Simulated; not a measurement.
**ZnCd17Te18: course of a relaxation**

The calculation used an electronic-structure code, DFT PBE, scalar-relativistic, plane waves, PAW. (420 eV cutoff, 2×2×2 k-mesh, shifted by half a step, Gaussian smearing of 0.01 eV, no spin polarisation)

What was changed: Zn on a Cd site (Wyckoff letter b), charge +0, atoms relaxed at the host's cell.

In a supercell of 36 atoms the defect feels its periodic images.

Spin polarisation was left out.

Command:

```bash
dft run input.yaml --threads 4 --pin off --max-ram 10240MiB --backend cpu --events-out ev --progress --plain --runs-dir out
```

Input:

```yaml
crystal:
  lattice:
    - [7.0150977404, -4.0501685688, 7.665490666]
    - [0.0, 8.1003371377, 7.665490666]
    - [-7.0150977404, -4.0501685688, 7.665490666]
  atoms:
    - { symbol: Zn, position: [0.2273695331, 0.2118985361, 0.5504583009] }
    - { symbol: Cd, position: [0.8889623818, 0.5556290485, 0.5556290485] }
    - { symbol: Cd, position: [0.5556290485, 0.2222957152, 0.2222957152] }
    - { symbol: Cd, position: [0.8889623818, 0.2222957152, 0.8889623818] }
    - { symbol: Cd, position: [0.2222957152, 0.5556290485, 0.2222957152] }
    - { symbol: Cd, position: [0.5556290485, 0.8889623818, 0.5556290485] }
    - { symbol: Cd, position: [0.8889623818, 0.8889623818, 0.2222957152] }
    - { symbol: Cd, position: [0.5556290485, 0.5556290485, 0.8889623818] }
    - { symbol: Cd, position: [0.2222957152, 0.8889623818, 0.8889623818] }
    - { symbol: Cd, position: [0.6111846041, 0.2778512707, 0.6111846041] }
    - { symbol: Cd, position: [0.2778512707, 0.6111846041, 0.6111846041] }
    - { symbol: Cd, position: [0.9445179374, 0.2778512707, 0.2778512707] }
    - { symbol: Cd, position: [0.2778512707, 0.2778512707, 0.9445179374] }
    - { symbol: Cd, position: [0.6111846041, 0.6111846041, 0.2778512707] }
    - { symbol: Cd, position: [0.9445179374, 0.9445179374, 0.6111846041] }
    - { symbol: Cd, position: [0.2778512707, 0.9445179374, 0.2778512707] }
    - { symbol: Cd, position: [0.9445179374, 0.6111846041, 0.9445179374] }
    - { symbol: Cd, position: [0.6111846041, 0.9445179374, 0.9445179374] }
    - { symbol: Te, position: [0.3496050752, 0.3504092152, 0.6829040388] }
    - { symbol: Te, position: [0.0138153959, 0.6804820626, 0.6804820626] }
    - { symbol: Te, position: [0.6804820626, 0.3471487293, 0.3471487293] }
    - { symbol: Te, position: [0.0138153959, 0.3471487293, 0.0138153959] }
    - { symbol: Te, position: [0.3471487293, 0.6804820626, 0.3471487293] }
    - { symbol: Te, position: [0.6804820626, 0.0138153959, 0.6804820626] }
    - { symbol: Te, position: [0.0138153959, 0.0138153959, 0.3471487293] }
    - { symbol: Te, position: [0.6804820626, 0.6804820626, 0.0138153959] }
    - { symbol: Te, position: [0.3471487293, 0.0138153959, 0.0138153959] }
    - { symbol: Te, position: [0.7360376182, 0.4027042848, 0.7360376182] }
    - { symbol: Te, position: [0.4027042848, 0.7360376182, 0.7360376182] }
    - { symbol: Te, position: [0.0611343844, 0.407508682, 0.3986358768] }
    - { symbol: Te, position: [0.4027042848, 0.4027042848, 0.0693709515] }
    - { symbol: Te, position: [0.7360376182, 0.7360376182, 0.4027042848] }
    - { symbol: Te, position: [0.0708293579, 0.071260909, 0.7322482009] }
    - { symbol: Te, position: [0.4009553285, 0.0730039968, 0.4066778177] }
    - { symbol: Te, position: [0.0693709515, 0.7360376182, 0.0693709515] }
    - { symbol: Te, position: [0.7360376182, 0.0693709515, 0.0693709515] }
  host:
    lattice:
      - [4.676731827, 0.0, 0.0]
      - [-2.3383659135, 4.0501685688, 0.0]
      - [0.0, 0.0, 7.665490666]
    atoms:
      - { symbol: Cd, position: [0.3333333333, 0.6666666667, 0.0002204789] }
      - { symbol: Cd, position: [0.6666666667, 0.3333333333, 0.5002204789] }
      - { symbol: Te, position: [0.3333333333, 0.6666666667, 0.3747795211] }
      - { symbol: Te, position: [0.6666666667, 0.3333333333, 0.8747795211] }
basis:
  ecutwfc: 420
  xc_grid: 2
kpoints:
  mp_grid: { grid: [2, 2, 2], shift: [0.5, 0.5, 0.5] }
hamiltonian:
  xc: pbe
scf:
  occupations: { method: gaussian, width: 0.01 }
output:
  forces: true
  stress: false
  eigenvalues: true
  charged_corrections:
    defect_position: [0.22229572, 0.22229572, 0.55562905]
    epsilon: [[11.856, 0.0, 0.0], [0.0, 11.856, 0.0], [0.0, 0.0, 12.4453]]
  write_density: true
  write_potential: true
  elf: true
  volumetric_format: npy
relax:
  adjacent_minimum: "off"
  f_tol: 0.025
  max_steps: 45
```

F is the free energy.

Steps:

```csv
step,F − F(1) (eV),largest force component (eV/Å)
1,0.0000,0.844
2,-0.2791,0.227
3,-0.3130,0.017
4,-0.3130,0.017
```

Relaxed structure:

```xyz
36
Lattice="7.0151 -4.0502 7.6655 0.0000 8.1003 7.6655 -7.0151 -4.0502 7.6655" Properties=species:S:1:pos:R:3 pbc="T T T"
Zn   -2.3348   -1.3529    7.6607
Cd    2.3552   -1.3765   15.3306
Cd    2.3084   -1.3434    7.6657
Cd    0.0342   -5.3951   15.3318
Cd   -0.0159    2.6744    7.6635
Cd   -0.0176    2.7274   15.3301
Cd    4.6776    2.7035   15.3188
Cd   -2.3376   -1.3500   15.3317
Cd   -4.6581    2.7295   15.3295
Cd   -0.0239   -2.6855   11.4632
Cd   -2.3351    1.3236   11.4618
Cd    4.6788   -2.7159   11.5434
Cd   -4.6513   -2.6881   11.4626
Cd    2.3358    1.3512   11.5013
Cd    2.3580    1.3603   19.2064
Cd   -0.0204    5.4129   11.5406
Cd    0.0037   -2.7000   19.1669
Cd   -2.3386    1.3538   19.1676
Te   -2.3372   -1.3501   10.3857
Te   -4.6760    2.7118   10.5451
Te    2.3496   -1.3532   10.5452
Te   -0.0077    2.6964    2.8795
Te    0.0021    2.7142   10.5444
Te    0.0103   -5.4071   10.5457
Te   -2.3390   -1.3460    2.8602
Te    4.6780    2.7008   10.5388
Te    2.3285   -1.3574    2.8795
Te   -0.0021   -2.6953   14.3470
Te   -2.3379    1.3451   14.3460
Te   -2.3370    1.2139    6.7618
Te    2.3428    1.3561    6.6808
Te    2.3297    1.3478   14.3770
Te   -4.5577   -2.6308    6.7595
Te   -0.1143   -2.6312    6.7596
Te    0.0104    5.3987    6.7112
Te    4.6785   -2.6859    6.7119
```

The run converged. Time: 7.6 min on 4 threads of Arm Neoverse V2, on a shared host, peak memory 7.7 GiB.